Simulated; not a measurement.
The system is SiO2.

```
Si O
1.0
     5.06907    0.00000    0.00000
    -2.53454    4.38995    0.00000
     0.00000    0.00000    8.55849
Si O
4 8
Direct
  0.33333 0.66667 0.43713
  0.33333 0.66667 0.06287
  0.66667 0.33333 0.56287
  0.66667 0.33333 0.93713
  0.42126 0.00000 0.00000
  0.33333 0.66667 0.25000
  0.66667 0.33333 0.75000
  0.00000 0.57874 0.50000
  0.57874 0.57874 0.00000
  0.57874 0.00000 0.50000
  0.42126 0.42126 0.50000
  0.00000 0.42126 0.00000
```

The cell comes from a database or a generator and needn't be the stable form of this composition.

A run of the program on this cell left the log below. Logs are shortened: lines on timing, memory, paths and dates and some standing lists are left out, and cuts for length are marked.

```text
Warning: RAYON_NUM_THREADS=8 ignored (pool sized by the plan → 8); use --threads N
LAPW: plane waves up to 11.657 Å⁻¹, error target 2.0e-3 eV per atom; small_component_spin mean_spin; O in spheres of 0.772 Å, 8 of its electrons in bands, Dirac shells []; Si in spheres of 0.829 Å, 12 of its electrons in bands, Dirac shells [] (how accurate: hamiltonian.pseudopotentials.lapw.basis_error, Limitations)
Engine: dft, x86_64-unknown-linux-gnu
Pseudopotentials: kind: all_electron
Pseudopotential: Si, LAPW, valence charge 12, lapw/all_electron/scalar/gaussian/Si, Koelling and Harmon's equation, gaussian nucleus
Pseudopotential: O, LAPW, valence charge 8, lapw/all_electron/scalar/gaussian/O, Koelling and Harmon's equation, gaussian nucleus
Functional definition: r2SCAN
  parameter k0 = 0.174
  parameter k1 = 0.065
[... 55 lines left out ...]
  atom  10  O      0.03374764    -0.00000000    -0.00000000
  atom  11  O     -0.01687382    -0.02922631     0.00000000
  atom  12  O      0.01687382    -0.02922631     0.00000000
  max |Σ_I F_I| component: 4.51e-17 eV/Å
--- Stress (GPa, compression-positive) ---
        0.027056      -0.000000       0.000000
       -0.000000       0.027056       0.000000
        0.000000       0.000000       0.138408
  P = ⅓ Tr σ = 0.0642 GPa (0.642 kbar)
--- Band table (eV; the first three rows and the last of 14) ---
  k-point 0: bands = ["-507.9541", "-507.9541", "-507.9541", "-507.9541", "-507.9541", "-507.9541", "-507.9466", "-507.9466", "-135.4293", "-135.4293", "-135.4292", "-135.4292", "-89.6069", "-89.6069", "-89.6069", "-89.6069", "-89.6063", "-89.6063", "-89.6063", "-89.6063", "-89.6043", "-89.6043", "-89.6042", "-89.6041", "-19.7031", "-19.2958", "-18.3189", "-17.6886", "-17.6699", "-17.6699", "-17.6592", "-17.6592", "-9.1260", "-7.8947", "-5.9247", "-5.1864", "-5.1477", "-5.1477", "-4.9496", "-4.9496", "-2.3581", "-1.9174", "-1.9174", "-1.5832", "-1.5832", "-1.3029", "-1.2218", "-1.2218", "-1.2089", "-1.2089", "-0.1193", "-0.1193", "0.0213", "0.0691", "0.6859", "0.6859", "6.9082", "9.4143", "9.5082", "10.4673", "11.0690", "11.0690", "11.4827", "11.8253", "11.8253", "11.9570", "13.5281", "13.5611"]
  k-point 1: bands = ["-507.9541", "-507.9541", "-507.9541", "-507.9541", "-507.9541", "-507.9541", "-507.9466", "-507.9466", "-135.4293", "-135.4293", "-135.4292", "-135.4292", "-89.6069", "-89.6069", "-89.6069", "-89.6069", "-89.6063", "-89.6063", "-89.6063", "-89.6063", "-89.6043", "-89.6043", "-89.6041", "-89.6041", "-19.6261", "-19.4322", "-18.1292", "-17.8239", "-17.6686", "-17.6659", "-17.6632", "-17.6605", "-8.8754", "-8.2833", "-5.6557", "-5.3111", "-5.1722", "-5.0770", "-5.0234", "-4.9201", "-2.1127", "-1.8863", "-1.8273", "-1.7187", "-1.6751", "-1.5865", "-1.2189", "-1.2118", "-1.2065", "-1.2060", "-0.0884", "0.0365", "0.0595", "0.2961", "0.3174", "0.6871", "7.2861", "8.2364", "10.6717", "10.8019", "10.8242", "11.1487", "11.4022", "11.5589", "11.8104", "12.4707", "13.0505", "13.2197"]
  k-point 2: bands = ["-507.9541", "-507.9541", "-507.9541", "-507.9541", "-507.9541", "-507.9541", "-507.9466", "-507.9466", "-135.4293", "-135.4293", "-135.4292", "-135.4292", "-89.6069", "-89.6069", "-89.6069", "-89.6069", "-89.6064", "-89.6063", "-89.6063", "-89.6063", "-89.6043", "-89.6042", "-89.6042", "-89.6041", "-19.6303", "-19.2157", "-18.4064", "-17.7815", "-17.6912", "-17.6831", "-17.6756", "-17.6643", "-8.9349", "-7.7080", "-6.1697", "-5.2492", "-5.1605", "-5.0401", "-4.8643", "-4.8282", "-2.3667", "-1.9896", "-1.9147", "-1.6767", "-1.5659", "-1.4471", "-1.3282", "-1.2862", "-1.0921", "-1.0672", "-0.4301", "-0.1822", "0.0245", "0.1280", "0.5489", "0.6765", "7.2667", "9.6377", "9.7816", "10.5364", "10.9405", "11.1409", "11.5693", "11.6645", "11.8121", "12.2699", "12.6697", "13.2576"]
  k-point 13: bands = ["-507.9541", "-507.9541", "-507.9541", "-507.9541", "-507.9541", "-507.9541", "-507.9466", "-507.9466", "-135.4293", "-135.4293", "-135.4293", "-135.4293", "-89.6069", "-89.6069", "-89.6066", "-89.6066", "-89.6066", "-89.6066", "-89.6063", "-89.6063", "-89.6043", "-89.6043", "-89.6041", "-89.6041", "-19.0483", "-19.0477", "-18.5696", "-18.5683", "-17.7037", "-17.6985", "-17.6978", "-17.6974", "-7.6014", "-7.5831", "-6.3446", "-6.3037", "-4.7912", "-4.7716", "-4.6776", "-4.5247", "-2.4454", "-2.3173", "-2.2076", "-2.1846", "-1.5464", "-1.5120", "-1.4831", "-1.2296", "-0.8049", "-0.7301", "-0.5587", "-0.5394", "-0.0941", "-0.0582", "0.0389", "0.3782", "10.0818", "10.1364", "10.1632", "10.1657", "10.3818", "10.6089", "11.6950", "11.7760", "12.0390", "12.3051", "12.6660", "12.8812"]
```

Q: Write the input and the command behind it.

A: Band structure with r2SCAN, no spin polarisation. The files as run (others can give the same):

input.yaml
```yaml
crystal:
  lattice:
    - [5.0690738885, 0.0, 0.0]
    - [-2.5345369442, 4.3899467611, 0.0]
    - [0.0, 0.0, 8.55848854]
  atoms:
    - { symbol: Si, position: [0.3333333333, 0.6666666667, 0.4371258] }
    - { symbol: Si, position: [0.3333333333, 0.6666666667, 0.0628742] }
    - { symbol: Si, position: [0.6666666667, 0.3333333333, 0.5628742] }
    - { symbol: Si, position: [0.6666666667, 0.3333333333, 0.9371258] }
    - { symbol: O, position: [0.421258745, 0.0, 0.0] }
    - { symbol: O, position: [0.3333333333, 0.6666666667, 0.25] }
    - { symbol: O, position: [0.6666666667, 0.3333333333, 0.75] }
    - { symbol: O, position: [0.0, 0.578741255, 0.5] }
    - { symbol: O, position: [0.578741255, 0.578741255, 0.0] }
    - { symbol: O, position: [0.578741255, 0.0, 0.5] }
    - { symbol: O, position: [0.421258745, 0.421258745, 0.5] }
    - { symbol: O, position: [0.0, 0.421258745, 0.0] }
kpoints:
  mp_grid: { grid: [6, 6, 3] }
  band_path:
    path:
      - [0.0, 0.0, 0.0]
      - [0.5, 0.0, 0.0]
      - [0.3333333333, 0.3333333333, 0.0]
      - [0.0, 0.0, 0.0]
      - [0.0, 0.0, 0.5]
      - [0.5, 0.0, 0.5]
      - [0.3333333333, 0.3333333333, 0.5]
      - [0.0, 0.0, 0.5]
    npoints: 10
scf:
  occupations: { method: fermi_dirac, width: 0.05 }
hamiltonian:
  xc: r2scan
  pseudopotentials: { kind: all_electron, lapw: { basis_error: 0.002 } }
output:
  forces: true
  stress: true
  eigenvalues: true
```

Potentials or basis: all-electron LAPW, scalar-relativistic.
The run is started by
```bash
$ dft run input.yaml --threads 8 --pin off --max-ram 24576MiB --backend cpu --events-out ev --progress --plain --runs-dir out
```

Timing: a run of the r2SCAN band structure behind this (12 atoms in its input) took 33 s (wall time) on 8 threads of AMD EPYC 9R45 (Zen 5), with a peak memory of 2.1 GiB. The host was shared, so the time is rough. The program was a development build.
